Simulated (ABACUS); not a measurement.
Wanted: an ASE script for an ABACUS 3.10.1 run.

- Task: relaxation of cell and atoms
- Functional: PBE
- Potentials or basis: PseudoDojo NC SR 0.4.1 PBE standard, lanthanides 3+ (f in core)
- Cutoff: 707 eV
- Density cutoff: 2830 eV
- Basis: plane waves
- k mesh: 6 × 6 × 4
- Occupations: fermi-dirac, width 0.05 eV
- Spin: no spin polarisation
- Radial cutoff of the potentials (pseudo_rcut): 10 bohr
- Max steps of the relaxation: 60
- Force threshold: 0.02 eV/Å
- Optimiser: cg
- Stress threshold: 0.2 kbar
- SCF threshold on the density: 1e-08
- Max SCF steps: 100
- Eigensolver: dav
- Mixing: broyden
- Mixing share: 0.7
- Symmetry key: 1

The structure of Gd lies in Gd.cif:

```cif
data_Gd
_cell_length_a 3.63600000
_cell_length_b 3.63600000
_cell_length_c 5.78260000
_cell_angle_alpha 90.00000000
_cell_angle_beta 90.00000000
_cell_angle_gamma 120.00000000
_space_group_name_H-M_alt 'P6_3/mmc'
_space_group_name_Hall '-P 6c 2c'
_space_group_IT_number 194
loop_
_space_group_symop_operation_xyz
'x,y,z'
'-x,-y,-z'
'x-y,x,z+1/2'
'-x+y,-x,-z+1/2'
'-y,x-y,z'
'y,-x+y,-z'
'-x,-y,z+1/2'
'x,y,-z+1/2'
'-x+y,-x,z'
'x-y,x,-z'
'y,-x+y,z+1/2'
'-y,x-y,-z+1/2'
'-y,-x,-z+1/2'
'y,x,z+1/2'
'-x,-x+y,-z'
'x,x-y,z'
'-x+y,y,-z+1/2'
'x-y,-y,z+1/2'
'y,x,-z'
'-y,-x,z'
'x,x-y,-z+1/2'
'-x,-x+y,z+1/2'
'x-y,-y,-z'
'-x+y,y,z'
loop_
_atom_site_label
_atom_site_type_symbol
_atom_site_symmetry_multiplicity
_atom_site_Wyckoff_symbol
_atom_site_fract_x
_atom_site_fract_y
_atom_site_fract_z
_atom_site_occupancy
Gd1 Gd 2 c 0.6666666667 0.3333333333 0.7500000000 1
```

These files were run (other wordings do the same):

run_abacus.py

```python
"""ABACUS run from a structure file: ASE reads it, the script writes STRU, KPT and INPUT."""
import re
import subprocess
import spglib
from ase import Atoms
from ase.io import read
from ase.units import Bohr

atoms = read("Gd.cif")
cell, frac, numbers = spglib.standardize_cell((atoms.cell[:], atoms.get_scaled_positions(), atoms.numbers), to_primitive=True, symprec=1e-4)
atoms = Atoms(numbers=numbers, cell=cell, scaled_positions=frac, pbc=True)  # the primitive cell
atoms = atoms[(-atoms.numbers).argsort(kind="stable")]  # ABACUS lists atoms element by element
pseudo = {'Gd': 'Gd.upf'}
orbital = {}
magmoms = None
kmesh = [6, 6, 4]
params = {
    'suffix': 'Gd',
    'calculation': 'cell-relax',
    'basis_type': 'pw',
    'pseudo_dir': './',
    'symmetry': 1,
    'dft_functional': 'pbe',
    'ecutwfc': 52,
    'pseudo_rcut': 10,
    'nspin': 1,
    'nbands': 15,
    'ks_solver': 'dav',
    'smearing_method': 'fd',
    'smearing_sigma': 0.00367493,
    'scf_thr': 1e-08,
    'scf_nmax': 100,
    'mixing_type': 'broyden',
    'mixing_beta': 0.7,
    'cal_force': 1,
    'cal_stress': 1,
    'relax_nmax': 60,
    'force_thr_ev': 0.02,
    'relax_method': 'cg',
    'out_stru': 1,
    'stress_thr': 0.2,
    'kpar': 4,
}

symbols = atoms.get_chemical_symbols()
elements = list(dict.fromkeys(symbols))
lines = ["ATOMIC_SPECIES"] + [f"{e} {atoms.get_masses()[symbols.index(e)]:.4f} {pseudo[e]}" for e in elements]
if orbital:
    lines += ["", "NUMERICAL_ORBITAL"] + [orbital[e] for e in elements]
lines += ["", "LATTICE_CONSTANT", f"{1 / Bohr:.10f}", "", "LATTICE_VECTORS"]
lines += [" ".join(f"{x:.10f}" for x in v) for v in atoms.cell]
lines += ["", "ATOMIC_POSITIONS", "Direct"]
for e in elements:
    lines += ["", e, "0.0", str(symbols.count(e))]
    for i, p in enumerate(atoms.get_scaled_positions(wrap=False)):
        if symbols[i] == e:
            mag = "" if magmoms is None else " mag " + " ".join(str(x) for x in (magmoms[i] if isinstance(magmoms[i], list) else [magmoms[i]]))
            lines.append(" ".join(f"{x:.10f}" for x in p) + " 1 1 1" + mag)
open("STRU", "w").write("\n".join(lines) + "\n")
open("KPT", "w").write("K_POINTS\n0\nGamma\n%d %d %d 0 0 0\n" % tuple(kmesh))
open("INPUT", "w").write("INPUT_PARAMETERS\n" + "".join(f"{k:<20s}{v}\n" for k, v in params.items()))

done = subprocess.run(['mpirun', '-np', '4', 'abacus'])
if done.returncode:
    raise SystemExit(done.returncode)
log = open("OUT.Gd/running_cell-relax.log").read()
print("final energy (eV):", re.findall(r"FINAL_ETOT_IS (\S+)", log))
```

Potentials or basis: PseudoDojo NC SR 0.4.1 PBE standard, lanthanides 3+ (f in core), plane waves.

The run is started by

```console
$ OMP_NUM_THREADS=1 python run_abacus.py > log
```

It gave:

* Band gap on the k mesh: none (metal or under the smearing width)

Caveat: the local potential of these files has a noisy tail that shifts the pressure, which isn't listed; the 4f electrons are frozen in the core as for a trivalent ion, so they carry no moment and show no levels; the run has no spin polarisation.

Run time: 12 s on 4 MPI ranks on Intel(R) Xeon(R) 6975P-C (Granite Rapids) (shared host), peak memory 0.36 GiB a rank.
